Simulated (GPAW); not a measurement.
# KBr (Fm-3m) in GPAW: a series of runs, part 2 of 2

GPAW 26.7.0. The steps go on from the part before.

### Step 3. Equation of state, PBE

Contents of run.py:

```python
from ase.eos import EquationOfState
from ase.io import Trajectory, read
from ase.units import GPa
from gpaw import GPAW, PW

atoms = read('KBr.xyz')

traj = Trajectory('eos.traj', 'w')
volumes, energies = [], []
for x in [0.94, 0.96, 0.98, 1.0, 1.02, 1.04, 1.06]:
    a = atoms.copy()
    a.set_cell(atoms.cell * x**(1 / 3), scale_atoms=True)
    calc = GPAW(mode=PW(600),
                xc='PBE',
                kpts={'size': (6, 6, 6), 'gamma': True},
                occupations={'name': 'fermi-dirac', 'width': 0.05},
                nbands=16,
                convergence={'density': 1e-05, 'energy': 1e-05},
                maxiter=150,
                txt=f'eos-{x:.2f}.txt')
    a.calc = calc
    energies.append(a.get_potential_energy(force_consistent=True))
    volumes.append(a.get_volume())
    p = -a.get_stress()[:3].mean() / GPa
    calc.write(f'eos-{x:.2f}.gpw')
    traj.write(a)
    print(f'{x:.2f} {volumes[-1]:10.4f} A^3 {energies[-1]:14.6f} eV {p:9.3f} GPa', flush=True)

v0, e0, B = EquationOfState(volumes, energies, eos='birchmurnaghan').fit()
print(f'V0 = {v0:.4f} A^3, E0 = {e0:.6f} eV, B0 = {B / GPa:.2f} GPa')
```

Contents of KBr.xyz:

```xyz
2
Lattice="0.0000000000 3.3000000000 3.3000000000 3.3000000000 0.0000000000 3.3000000000 3.3000000000 3.3000000000 0.0000000000" Properties=species:S:1:pos:R:3 pbc="T T T"
Br     3.3000000000      3.3000000000      3.3000000000
K      0.0000000000      0.0000000000      0.0000000000
```

Potentials or basis: GPAW PAW data sets (gpaw-data 1.2.1), pw.

Command:

```sh
OMP_NUM_THREADS=1 python run.py
```

Output:

```text
__  _  _
 | _ |_)|_||  |
 |__||  | ||/\| - 26.7.0

Input parameters:
  mode=PW(ecut=600.0),
  convergence={'density': 1e-05, 'energy': 1e-05},
  kpts=MonkhorstPack(size=(6, 6, 6), gamma=True),
  maxiter=150,
  nbands=16,
  occupations=Occupations(name='fermi-dirac', width=0.05),
  xc=XC(name='PBE')

Diagonalizing LCAO Hamiltonian
Converting LCAO to pw mode

                 Br

       K

Atoms  # Å, Bohr magnetons
|   | symbol |        x |        y |        z |    initial magnetic moments |
|---|--------|----------|----------|----------|-----------------------------|
| 0 |     Br | 3.255400 | 3.255400 | 3.255400 | ( 0.0000,  0.0000,  0.0000) |
| 1 |      K | 0.000000 | 0.000000 | 0.000000 | ( 0.0000,  0.0000,  0.0000) |

Unit cell  # Å
| periodic |        x |        y |        z |  lengths |    angles |
|----------|----------|----------|----------|----------|-----------|
|      yes | 0.000000 | 3.255400 | 3.255400 | 4.603831 | 60.000000 |
|      yes | 3.255400 | 0.000000 | 3.255400 | 4.603831 | 60.000000 |
|      yes | 3.255400 | 3.255400 | 0.000000 | 4.603831 | 60.000000 |

Number of symmetries: 48
Symmetry operations  # r_c * U_cc + t_c -> r_c
|    | kind |            matrix            |
|----|------|------------------------------|
|  0 |  σ   |  1, 0, 0,  1, 0,-1,  1,-1, 0 |
|  1 |  C2  |  1, 0, 0,  1,-1, 0,  1, 0,-1 |
|  2 |  E   |  1, 0, 0,  0, 1, 0,  0, 0, 1 |
|  3 |  σ   |  1, 0, 0,  0, 0, 1,  0, 1, 0 |
|  4 |  C4  |  1, 0,-1,  1, 0, 0,  1,-1, 0 |
|  5 |  S6  |  1, 0,-1,  1,-1, 0,  1, 0, 0 |
|  6 |  σ   |  1, 0,-1,  0, 1,-1,  0, 0,-1 |
|  7 |  C3  |  1, 0,-1,  0, 0,-1,  0, 1,-1 |
|  8 |  S6  |  1,-1, 0,  1, 0, 0,  1, 0,-1 |
|  9 |  C4  |  1,-1, 0,  1, 0,-1,  1, 0, 0 |
| 10 |  C3  |  1,-1, 0,  0,-1, 1,  0,-1, 0 |
| 11 |  σ   |  1,-1, 0,  0,-1, 0,  0,-1, 1 |
| 12 |  σ   |  0, 1, 0,  1, 0, 0,  0, 0, 1 |
| 13 |  C4  |  0, 1, 0,  0, 1,-1, -1, 1, 0 |
| 14 |  C3  |  0, 1, 0,  0, 0, 1,  1, 0, 0 |
| 15 |  S6  |  0, 1, 0, -1, 1, 0,  0, 1,-1 |
| 16 |  C2  |  0, 1,-1,  1, 0,-1,  0, 0,-1 |
| 17 |  σ   |  0, 1,-1,  0, 1, 0, -1, 1, 0 |
| 18 |  S4  |  0, 1,-1,  0, 0,-1,  1, 0,-1 |
| 19 |  C4  |  0, 1,-1, -1, 1, 0,  0, 1, 0 |
| 20 |  C3  |  0, 0, 1,  1, 0, 0,  0, 1, 0 |
| 21 |  σ   |  0, 0, 1,  0, 1, 0,  1, 0, 0 |
| 22 |  S6  |  0, 0, 1,  0,-1, 1, -1, 0, 1 |
| 23 |  C4  |  0, 0, 1, -1, 0, 1,  0,-1, 1 |
| 24 |  S4  |  0, 0,-1,  1, 0,-1,  0, 1,-1 |
| 25 |  C3  |  0, 0,-1,  0, 1,-1,  1, 0,-1 |
| 26 |  C2  |  0, 0,-1,  0,-1, 0, -1, 0, 0 |
| 27 |  S6  |  0, 0,-1, -1, 0, 0,  0,-1, 0 |
| 28 |  S4  |  0,-1, 1,  1,-1, 0,  0,-1, 0 |
| 29 |  C4  |  0,-1, 1,  0, 0, 1, -1, 0, 1 |
| 30 |  C2  |  0,-1, 1,  0,-1, 0,  1,-1, 0 |
| 31 |  σ   |  0,-1, 1, -1, 0, 1,  0, 0, 1 |
[... 96 lines left out ...]
      rc: 0.35  # [Å]
      lmax: 2
    cutoffs:
      filter: 1.91  # [Å]
      core: 1.27  # [Å]
    projectors
    | kind |    occ | energy [eV] | rcut [Å] |
    |------|--------|-------------|----------|
    |   3s |  2.000 |     -35.338 |    1.122 |
    |   4s |  1.000 |      -2.319 |    1.122 |
    |   3p |  6.000 |     -18.813 |    1.106 |
    |    p |        |       8.398 |    1.106 |
    |    d |        |       0.000 |    0.937 |

    Using partial waves for K as LCAO basis

Reference energy: -87284.500948  # eV

eigensolver:
  PPCG
  Converge bands: occupied
  niter=2

density mixing:
  MSR1-Mixer
  Pratt-step length: 0.05
  Maximum mixing coefficient: 0.75
  Old densities: 10
  SVD Regularization: 0.005
  Good broyden scale: 1.0
  Trust region scale: 1.0
  Backstep threshold: 4.0
  History deletion threshold: 6.0
  Fourier metric: weight=20.0, sigma=0.015

occupation numbers:
  Fermi-Dirac:
    width: 0.0500  # eV

poisson solver:
  ecut: 4800.0  # eV

xc functional:
  name: PBE with 2 nearest neighbor stencil

convergence criteria:
- Maximum integral of absolute [dens]ity change: 1e-05 electrons / valence electron
- Maximum [total energy] change in last 3 cyles: 1e-05 eV / valence electron
- Maximum integral of absolute [eigenst]ate change: 4e-08 eV^2 / valence electron
maximum number of iterations: 150

SCF iterations
|iter     | |      energy | eigst |  dens |
|---------|-|-------------|-------|-------|
|iter:   1| |   -6.476986 | -0.26 |       |
|iter:   2| |   -6.455709 | -2.38 | -1.33 |
|iter:   3| |   -6.355431 | -2.08 | -1.36 |
|iter:   4| |   -6.357774 | -3.34 | -1.72 |
|iter:   5| |   -6.359818 | -4.17 | -2.08 |
|iter:   6| |   -6.359959 | -5.43 | -2.81 |
|iter:   7| |   -6.359967c| -6.76 | -3.56 |
|iter:   8| |   -6.359969c| -7.32 | -3.99 |
|iter:   9| |   -6.359969c| -8.21c| -5.16c|

Converged in 9 steps
Energy contributions relative to reference atoms: (reference = -87284.500948)

Energy contributions:
  Kinetic:           6.201409
  Coulomb:          -5.185367
  Zero:             -0.666031
  External:          0.000000
  Xc:               -6.709980
  Entropy:          -0.000000
  Spinorbit:         0.000000
  ----------------------------
  Free energy:      -6.359969
  Extrapolated:     -6.359969

dipole moment: (-23.723362, -23.723362, -23.723362)  # |e|*Ang

Fermi level: 1.910
Eigenvalues  # (at kpt = [0.000, 0.000, 0.000])
| band index |      eig [eV] | occ [0-2] |
|------------|---------------|-----------|
|          0 |       -27.632 |     2.000 |
|          1 |       -12.297 |     2.000 |
|          2 |       -11.146 |     2.000 |
|          3 |       -11.146 |     2.000 |
|          4 |       -11.146 |     2.000 |
|          5 |         0.034 |     2.000 |
[... 8 lines left out ...]
|         14 |        11.752 |     0.000 |
|         15 |        15.839 |     0.000 |

Gap: 4.555 eV
Transition (v -> c):
  (s=0, k=0, n=7, [0.00, 0.00, 0.00]) -> (s=0, k=0, n=8, [0.00, 0.00, 0.00])
No difference between direct/indirect transitions

Stress tensor  # eV/Ang^3
|         x |         y |         z |
|-----------|-----------|-----------|
| -0.009064 |  0.000000 |  0.000000 |
|  0.000000 | -0.009064 | -0.000000 |
|  0.000000 | -0.000000 | -0.009064 |

# Writing to eos-0.96.gpw (mode='')
```

stdout:

```text
0.94    67.5616 A^3      -6.344863 eV     1.897 GPa
0.96    68.9990 A^3      -6.359969 eV     1.452 GPa
0.98    70.4365 A^3      -6.371291 eV     1.055 GPa
1.00    71.8740 A^3      -6.379228 eV     0.699 GPa
1.02    73.3115 A^3      -6.384150 eV     0.381 GPa
1.04    74.7490 A^3      -6.386385 eV     0.097 GPa
1.06    76.1864 A^3      -6.386186 eV    -0.158 GPa
V0 = 75.3423 A^3, E0 = -6.386577 eV, B0 = 13.45 GPa
```

Run time: 73 s. Hardware: 1 thread of AMD EPYC 7B13 (Zen 3), shared host; peak memory 0.23 GiB.

What came out:

| Property | Result |
| --- | --- |
| Equilibrium volume | 37.67 Å³/atom |
| Bulk modulus | 13.5 GPa |
| Pressure derivative of the bulk modulus | 4.8 |

Energy against volume, from the lowest point:
```tsv
volume (Å³/atom)	energy (meV/atom)
33.781	20.76
34.500	13.21
35.218	7.55
35.937	3.58
36.656	1.12
37.374	0.00
38.093	0.10
```

PBE usually gives volumes a little too large and moduli too small. Zero-point motion and thermal expansion aren't in these numbers.

### Step 4. Equation of state, vdW-DF

run.py: that of step 3 with these lines changed.

```diff
@@ -5,3 +5,3 @@
 
-atoms = read('KBr.xyz')
+atoms = read('POSCAR')
 
@@ -13,3 +13,3 @@
     calc = GPAW(mode=PW(600),
-                xc='PBE',
+                xc={'name': 'vdW-DF', 'backend': 'libvdwxc'},
                 kpts={'size': (6, 6, 6), 'gamma': True},
@@ -23,6 +23,5 @@
     volumes.append(a.get_volume())
-    p = -a.get_stress()[:3].mean() / GPa
     calc.write(f'eos-{x:.2f}.gpw')
     traj.write(a)
-    print(f'{x:.2f} {volumes[-1]:10.4f} A^3 {energies[-1]:14.6f} eV {p:9.3f} GPa', flush=True)
+    print(f'{x:.2f} {volumes[-1]:10.4f} A^3 {energies[-1]:14.6f} eV', flush=True)
```

Contents of POSCAR:

```
KBr
1.0
    0.0000000000      3.3000000000      3.3000000000
    3.3000000000      0.0000000000      3.3000000000
    3.3000000000      3.3000000000      0.0000000000
Br K
1 1
Direct
    0.5000000000      0.5000000000      0.5000000000
    0.0000000000      0.0000000000      0.0000000000
```

Command:

```sh
OMP_NUM_THREADS=1 python run.py
```

Wall time 82 s (1 thread of AMD EPYC 7B13 (Zen 3), shared host); peak memory 0.32 GiB.

The run converged. Its results:

```yaml
Equilibrium_volume: "38.53 Å³/atom (rough: see the caveat)"
Bulk_modulus: 13.8 GPa (rough)
```

Energy against volume, from the lowest point:
| volume (Å³/atom) | energy (meV/atom) |
| --- | --- |
| 33.781 | 31.88 |
| 34.500 | 22.02 |
| 35.218 | 14.21 |
| 35.937 | 8.37 |
| 36.656 | 4.09 |
| 37.374 | 1.31 |
| 38.093 | 0.00 |

Caveat: the minimum lies near or beyond the end of the volumes run; the PAW data sets were made with another functional, which shifts forces and pressure a little.

### Step 5. One-shot levels of the hybrid HSE06, LDA

Contents of run.py:

```python
import numpy as np
import spglib
from ase import Atoms
from ase.dft.bandgap import bandgap
from ase.io import read, write
from ase.units import GPa
from gpaw import GPAW, PW
from gpaw.hybrids import NonSelfConsistentHybridXCCalculator
from gpaw.hybrids.energy import non_self_consistent_energy

atoms = read('KBr.cif')
cell, positions, numbers = spglib.find_primitive(
    (atoms.cell[:], atoms.get_scaled_positions(), atoms.numbers), symprec=1e-4)
atoms = Atoms(numbers, cell=cell, scaled_positions=positions, pbc=True)

calc = GPAW(mode=PW(500),
            xc='LDA',
            kpts={'size': (4, 4, 4), 'gamma': True},
            occupations={'name': 'fermi-dirac', 'width': 0.05},
            nbands=18,
            convergence={'density': 1e-05, 'energy': 1e-05, 'bands': 14, 'eigenstates': 1e-07},
            maxiter=150,
            txt='gpaw.txt')
atoms.calc = calc
energy = atoms.get_potential_energy()
forces = atoms.get_forces()
stress = atoms.get_stress()
calc.write('gs.gpw')
write('result.traj', atoms)
print(f'Energy: {energy:.6f} eV')
print('Forces (eV/A):')
print(forces.round(4))
print('Stress (GPa):', (stress / GPa).round(3))
print('Fermi level:', round(calc.get_fermi_level(), 4), 'eV')
print(f'Gap: {bandgap(calc)[0]:.4f} eV, direct: {bandgap(calc, direct=True)[0]:.4f} eV')

for xc in ['HSE06', 'YS-PBE0', 'EXX']:
    e = non_self_consistent_energy(calc, xc).sum()
    print(f'{xc} energy on these orbitals: {e:.6f} eV')
    nsc = NonSelfConsistentHybridXCCalculator.from_dft_calculation(
        calc.dft, xc, log=f'levels-{xc}.txt')
    dft_skn, hyb_skn = nsc.calculate(calc.dft.ibzwfs, 0, 14)
    np.savetxt(f'levels-{xc}.dat', hyb_skn.reshape((-1, hyb_skn.shape[-1])), fmt='%.4f')
```

KBr.cif is that of step 2.

Potentials or basis: the program's PAW data sets (release 1.2.1) made for this functional, pw.

Command:

```sh
OMP_NUM_THREADS=1 python run.py
```

gpaw.txt:

```text
__  _  _
 | _ |_)|_||  |
 |__||  | ||/\| - 26.7.0

Input parameters:
  mode=PW(ecut=500.0),
  convergence={'density': 1e-05, 'energy': 1e-05, 'bands': 14, 'eigenstates': 1e-07},
  kpts=MonkhorstPack(size=(4, 4, 4), gamma=True),
  maxiter=150,
  nbands=18,
  occupations=Occupations(name='fermi-dirac', width=0.05),
  xc=XC(name='LDA')

Diagonalizing LCAO Hamiltonian
Converting LCAO to pw mode

                 Br

       K

Atoms  # Å, Bohr magnetons
|   | symbol |        x |        y |        z |    initial magnetic moments |
|---|--------|----------|----------|----------|-----------------------------|
| 0 |     Br | 3.300000 | 3.300000 | 3.300000 | ( 0.0000,  0.0000,  0.0000) |
| 1 |      K | 0.000000 | 0.000000 | 0.000000 | ( 0.0000,  0.0000,  0.0000) |

Unit cell  # Å
| periodic |        x |        y |        z |  lengths |    angles |
|----------|----------|----------|----------|----------|-----------|
|      yes | 0.000000 | 3.300000 | 3.300000 | 4.666905 | 60.000000 |
|      yes | 3.300000 | 0.000000 | 3.300000 | 4.666905 | 60.000000 |
|      yes | 3.300000 | 3.300000 | 0.000000 | 4.666905 | 60.000000 |

Number of symmetries: 48
Symmetry operations  # r_c * U_cc + t_c -> r_c
|    | kind |            matrix            |
|----|------|------------------------------|
|  0 |  σ   |  1, 0, 0,  1, 0,-1,  1,-1, 0 |
|  1 |  C2  |  1, 0, 0,  1,-1, 0,  1, 0,-1 |
|  2 |  E   |  1, 0, 0,  0, 1, 0,  0, 0, 1 |
|  3 |  σ   |  1, 0, 0,  0, 0, 1,  0, 1, 0 |
|  4 |  C4  |  1, 0,-1,  1, 0, 0,  1,-1, 0 |
|  5 |  S6  |  1, 0,-1,  1,-1, 0,  1, 0, 0 |
|  6 |  σ   |  1, 0,-1,  0, 1,-1,  0, 0,-1 |
|  7 |  C3  |  1, 0,-1,  0, 0,-1,  0, 1,-1 |
|  8 |  S6  |  1,-1, 0,  1, 0, 0,  1, 0,-1 |
|  9 |  C4  |  1,-1, 0,  1, 0,-1,  1, 0, 0 |
| 10 |  C3  |  1,-1, 0,  0,-1, 1,  0,-1, 0 |
| 11 |  σ   |  1,-1, 0,  0,-1, 0,  0,-1, 1 |
| 12 |  σ   |  0, 1, 0,  1, 0, 0,  0, 0, 1 |
| 13 |  C4  |  0, 1, 0,  0, 1,-1, -1, 1, 0 |
| 14 |  C3  |  0, 1, 0,  0, 0, 1,  1, 0, 0 |
| 15 |  S6  |  0, 1, 0, -1, 1, 0,  0, 1,-1 |
| 16 |  C2  |  0, 1,-1,  1, 0,-1,  0, 0,-1 |
| 17 |  σ   |  0, 1,-1,  0, 1, 0, -1, 1, 0 |
| 18 |  S4  |  0, 1,-1,  0, 0,-1,  1, 0,-1 |
| 19 |  C4  |  0, 1,-1, -1, 1, 0,  0, 1, 0 |
| 20 |  C3  |  0, 0, 1,  1, 0, 0,  0, 1, 0 |
| 21 |  σ   |  0, 0, 1,  0, 1, 0,  1, 0, 0 |
| 22 |  S6  |  0, 0, 1,  0,-1, 1, -1, 0, 1 |
| 23 |  C4  |  0, 0, 1, -1, 0, 1,  0,-1, 1 |
| 24 |  S4  |  0, 0,-1,  1, 0,-1,  0, 1,-1 |
| 25 |  C3  |  0, 0,-1,  0, 1,-1,  1, 0,-1 |
| 26 |  C2  |  0, 0,-1,  0,-1, 0, -1, 0, 0 |
| 27 |  S6  |  0, 0,-1, -1, 0, 0,  0,-1, 0 |
| 28 |  S4  |  0,-1, 1,  1,-1, 0,  0,-1, 0 |
| 29 |  C4  |  0,-1, 1,  0, 0, 1, -1, 0, 1 |
| 30 |  C2  |  0,-1, 1,  0,-1, 0,  1,-1, 0 |
| 31 |  σ   |  0,-1, 1, -1, 0, 1,  0, 0, 1 |
| 32 |  C3  |  0,-1, 0,  1,-1, 0,  0,-1, 1 |
| 33 |  S6  |  0,-1, 0,  0, 0,-1, -1, 0, 0 |
| 34 |  S4  |  0,-1, 0,  0,-1, 1,  1,-1, 0 |
| 35 |  C2  |  0,-1, 0, -1, 0, 0,  0, 0,-1 |
| 36 |  C2  | -1, 1, 0,  0, 1, 0,  0, 1,-1 |
| 37 |  S6  | -1, 1, 0,  0, 1,-1,  0, 1, 0 |
| 38 |  S4  | -1, 1, 0, -1, 0, 1, -1, 0, 0 |
| 39 |  C3  | -1, 1, 0, -1, 0, 0, -1, 0, 1 |
| 40 |  S6  | -1, 0, 1,  0, 0, 1,  0,-1, 1 |
| 41 |  C2  | -1, 0, 1,  0,-1, 1,  0, 0, 1 |
| 42 |  C3  | -1, 0, 1, -1, 1, 0, -1, 0, 0 |
| 43 |  S4  | -1, 0, 1, -1, 0, 0, -1, 1, 0 |
| 44 |  C2  | -1, 0, 0,  0, 0,-1,  0,-1, 0 |
| 45 |  i   | -1, 0, 0,  0,-1, 0,  0, 0,-1 |
| 46 |  σ   | -1, 0, 0, -1, 1, 0, -1, 0, 1 |
| 47 |  C2  | -1, 0, 0, -1, 0, 1, -1, 1, 0 |

BZ-sampling:
  Number of BZ points: 64
  Number of IBZ points: 8

  Monkhorst-Pack size: [4, 4, 4]
  Monkhorst-Pack shift: [0.125, 0.125, 0.125]

K-points  # in reciprocal-cell coordinates
|   |                                coordinates |     weight |
|---|--------------------------------------------|------------|
| 0 | (  0.00000000,   0.00000000,   0.00000000) | 0.01562500 |
| 1 | (  0.25000000,   0.25000000,   0.00000000) | 0.09375000 |
| 2 | (  0.25000000,   0.25000000,   0.25000000) | 0.12500000 |
| 3 | (  0.50000000,   0.25000000,  -0.25000000) | 0.09375000 |
| 4 | (  0.50000000,   0.25000000,   0.25000000) | 0.18750000 |
| 5 | (  0.50000000,   0.50000000,   0.00000000) | 0.04687500 |
| 6 | (  0.50000000,   0.50000000,   0.25000000) | 0.37500000 |
| 7 | (  0.50000000,   0.50000000,   0.50000000) | 0.06250000 |

Plane wave coefficients: 1850
Cutoff: 500.0 eV

Spin-components: 1 (collinear spins)
Bands:           18
Projectors:      10
Spin-degeneracy: 2
Datatype:        complex128

Parallelization:
  kpt:    1
  domain: 1
  band:   1

Density:
  Valence electrons: 16.0
  Components: 1
  Grid points: [25 25 25]
  Charge: 0.0  # |e|

Potential:
  Grid points: [25 25 25]

species:
  Br:
    name:    Bromine
    Z:       35.0
    valence: 7
    core:    28
    charge:  0.0  # [|e|]
    compensation charges:
      type: gauss
      rc: 0.35  # [Å]
      lmax: 2
    cutoffs:
      filter: 1.98  # [Å]
      core: 2.38  # [Å]
    projectors
    | kind |    occ | energy [eV] | rcut [Å] |
    |------|--------|-------------|----------|
    |   4s |  2.000 |     -20.306 |    1.111 |
    |   4p |  5.000 |      -8.003 |    1.111 |
    |    s |        |       6.906 |    1.111 |
    |    p |        |      19.208 |    1.111 |
    |    d |        |       0.000 |    1.111 |

    Using partial waves for Br as LCAO basis

  K:
    name:    Potassium
    Z:       19.0
    valence: 9
    core:    10
    charge:  0.0  # [|e|]
    compensation charges:
      type: gauss
      rc: 0.35  # [Å]
      lmax: 2
    cutoffs:
      filter: 1.91  # [Å]
      core: 1.27  # [Å]
    projectors
    | kind |    occ | energy [eV] | rcut [Å] |
    |------|--------|-------------|----------|
    |   3s |  2.000 |     -35.177 |    1.122 |
    |   4s |  1.000 |      -2.428 |    1.122 |
    |   3p |  6.000 |     -18.839 |    1.106 |
    |    p |        |       8.373 |    1.106 |
    |    d |        |       0.000 |    0.937 |

    Using partial waves for K as LCAO basis

Reference energy: -87153.214374  # eV

eigensolver:
  PPCG
  Converge bands: 14
  niter=2

density mixing:
  MSR1-Mixer
  Pratt-step length: 0.05
  Maximum mixing coefficient: 0.75
  Old densities: 10
  SVD Regularization: 0.005
  Good broyden scale: 1.0
  Trust region scale: 1.0
  Backstep threshold: 4.0
  History deletion threshold: 6.0
  Fourier metric: weight=20.0, sigma=0.015

occupation numbers:
  Fermi-Dirac:
    width: 0.0500  # eV

poisson solver:
  ecut: 4000.0  # eV

xc functional:
  name: None

convergence criteria:
- Maximum integral of absolute [dens]ity change: 1e-05 electrons / valence electron
- Maximum [total energy] change in last 3 cyles: 1e-05 eV / valence electron
- Maximum integral of absolute [eigenst]ate change: 1e-07 eV^2 / valence electron
maximum number of iterations: 150

SCF iterations
|iter     | |      energy | eigst |  dens |
|---------|-|-------------|-------|-------|
|iter:   1| |   -7.141565 | +2.15 |       |
|iter:   2| |   -7.118182 | +0.91 | -1.34 |
|iter:   3| |   -6.998353 | +0.18 | -1.37 |
|iter:   4| |   -6.994372 | -1.24 | -1.74 |
|iter:   5| |   -6.994291 | -2.31 | -2.13 |
|iter:   6| |   -6.994309c| -3.80 | -2.83 |
|iter:   7| |   -6.994310c| -4.73 | -3.65 |
|iter:   8| |   -6.994310c| -6.03 | -4.12 |
|iter:   9| |   -6.994310c| -6.77 | -5.71c|
|iter:  10| |   -6.994310c| -7.65c| -6.12c|

Converged in 10 steps
Energy contributions relative to reference atoms: (reference = -87153.214374)

Energy contributions:
  Kinetic:           2.127885
  Coulomb:          -1.921773
  Zero:             -0.676863
  External:          0.000000
  Xc:               -6.523559
  Entropy:          -0.000000
  Spinorbit:         0.000000
  ----------------------------
  Free energy:      -6.994310
  Extrapolated:     -6.994310

dipole moment: (-23.978318, -23.978318, -23.978318)  # |e|*Ang

Fermi level: 1.254
Eigenvalues  # (at kpt = [0.000, 0.000, 0.000])
| band index |      eig [eV] | occ [0-2] |
|------------|---------------|-----------|
|          0 |       -27.913 |     2.000 |
|          1 |       -12.832 |     2.000 |
|          2 |       -11.624 |     2.000 |
|          3 |       -11.624 |     2.000 |
|          4 |       -11.624 |     2.000 |
|          5 |        -0.480 |     2.000 |
[... 8 lines left out ...]
|         14 |        10.729 |     0.000 |
|         15 |        14.469 |     0.000 |
|        ... |               |           |
|         17 |        14.795 |     0.000 |

Gap: 4.037 eV
Transition (v -> c):
  (s=0, k=0, n=7, [0.00, 0.00, 0.00]) -> (s=0, k=0, n=8, [0.00, 0.00, 0.00])
No difference between direct/indirect transitions

Forces  # eV/Ang
|        x |       y |       z |
|----------|---------|---------|
| -0.00000 | 0.00000 | 0.00000 |  # Br   0
| -0.00000 | 0.00000 | 0.00000 |  # K    1

Stress tensor  # eV/Ang^3
|        x |         y |         z |
|----------|-----------|-----------|
| 0.010979 |  0.000000 |  0.000000 |
| 0.000000 |  0.010979 | -0.000000 |
| 0.000000 | -0.000000 |  0.010979 |

# Writing to gs.gpw (mode='')
```

It took 2.4 min on 1 thread of AMD EPYC 7B13 (Zen 3), shared host; peak memory 0.42 GiB.

Results:

```yaml
Free_energy: -6.9943 eV
Pressure: -1.8 GPa
Band_gap_on_the_k_mesh: 4.04 eV, direct
Band_gap_of_the_one-shot_hybrid: 5.51 eV
Direct_band_gap_of_the_one-shot_hybrid: 5.51 eV
```

Band gaps from one-shot exact exchange on these states (eV): hse06 5.51, ys_pbe0 5.57, hf 11.78

Caveat: the k mesh is coarse; the cutoff is short for stress and forces, so pressures can be off by a GPa or more; energy and the plain gap are those of the semilocal run; the hybrids' values are one shot on its orbitals and mesh.
